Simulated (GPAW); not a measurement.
The system is Cr.

```
Cr
1.0
     2.71400    0.00000    0.00000
    -1.35700    2.35039    0.00000
     0.00000    0.00000    4.41000
Cr
2
Cartesian
  1.3570 0.7835 3.3075
  0.0000 1.5669 1.1025
```

This isn't the form of Cr at room conditions, which is bcc.

Base run:

* Program: GPAW 26.7.0
* Functional: PBEsol
* Potentials or basis: PAW data sets generated in the run's folder for this functional
* Cutoff: 600 eV
* Basis: pw
* k mesh: 10 × 10 × 5
* Occupations: fermi-dirac, width 0.05 eV
* Spin: collinear spin, ferromagnetic start
* Starting moments: [3.0, 3.0] μB
* Hubbard terms: Cr d U = 4 eV

Its results: pressure 47.5 GPa; net moment 8.98 μB per cell; site moments Cr +3.85 μB.

Q: After a change of settings the same cell gave: pressure 12.6 GPa; net moment 6.62 μB per cell; site moments Cr +2.94 μB. Which change was it?
A. hubbard terms from Cr d U = 4 eV to Cr d U = 2 eV
B. hubbard terms from Cr d U = 4 eV to none
C. hubbard terms from Cr d U = 4 eV to Cr d U = 1 eV

A: A.

Caveats: the U is typed as a test and isn't derived for this compound; the pressure on the cell as given is tens of GPa (some runs).

Wall-clock times with 2 atoms in the input: PBEsol+U band structure (6 runs), 48 to 65 s each; PBEsol band structure, 58 s. They ran on one thread of AMD EPYC 7R43 (Zen 3). Each time covers all that its run computed. The hosts were shared with other jobs, which can slow a run.
